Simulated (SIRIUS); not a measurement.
A run of SIRIUS 7.12.0 is set up as follows.

File sirius.json:

```json
{
  "control": {
    "processing_unit": "cpu",
    "verbosity": 1,
    "num_bands_to_print": 15,
    "print_forces": false,
    "print_stress": true
  },
  "parameters": {
    "electronic_structure_method": "pseudopotential",
    "xc_functionals": ["XC_GGA_XC_XLYP"],
    "gk_cutoff": 9.2,
    "pw_cutoff": 18.4,
    "ngridk": [5, 5, 5],
    "shiftk": [0, 0, 0],
    "smearing": "fermi_dirac",
    "smearing_width": 0.0018374661,
    "num_bands": 15,
    "num_mag_dims": 0,
    "num_dft_iter": 100,
    "energy_tol": 1e-08,
    "density_tol": 1e-06
  },
  "iterative_solver": {
    "type": "davidson",
    "min_tolerance": 1e-10
  },
  "mixer": {
    "type": "anderson",
    "beta": 0.7,
    "max_history": 8
  },
  "settings": {
    "tol_ne": 1e-10,
    "pseudo_grid_cutoff": 6.5
  },
  "unit_cell": {
    "lattice_vectors": [
      [0.0, 4.916405972133, 4.916405972133],
      [4.916405972133, 0.0, 4.916405972133],
      [4.916405972133, 4.916405972133, 0.0]
    ],
    "atom_coordinate_units": "lattice",
    "atom_types": ["S", "Mg"],
    "atom_files": {
      "Mg": "Mg.json",
      "S": "S.json"
    },
    "atoms": {
      "S": [
        [0.5, 0.5, 0.5]
      ],
      "Mg": [
        [0.0, 0.0, 0.0]
      ]
    }
  }
}
```

Potentials or basis: PseudoDojo 0.4.1 PBE standard (scalar relativistic).

Launch:

```bash
$ upf_to_json Mg.upf
$ upf_to_json S.upf
$ OMP_NUM_THREADS=1 sirius.scf --input=sirius.json --output=out.json --task=3 --volume_scale0=0.94 --volume_scale1=1.06 --num_eos_points=7
```

Task: Predict the equilibrium volume.

Result: 18.69 Å³/atom (rough: see the caveat).

Task: Estimate the bulk modulus.

Result: 68 GPa (rough).

Energy against volume, from the lowest point:
| volume (Å³/atom) | energy (meV/atom) |
| --- | --- |
| 16.553 | 63.22 |
| 16.905 | 42.56 |
| 17.257 | 26.47 |
| 17.609 | 14.55 |
| 17.962 | 6.38 |
| 18.314 | 1.64 |
| 18.666 | 0.00 |

Caveat: the k mesh is coarse (spacing up to 0.42 Å⁻¹), so the values aren't converged; the minimum lies near or beyond the end of the volumes run; the potentials were made for another functional, which shifts forces and pressure.

The SIRIUS run behind this (2 atoms in its input) needed 59 s of wall time on one thread of AMD EPYC 7R43 (Zen 3). The host was shared with other jobs, which can slow a run.
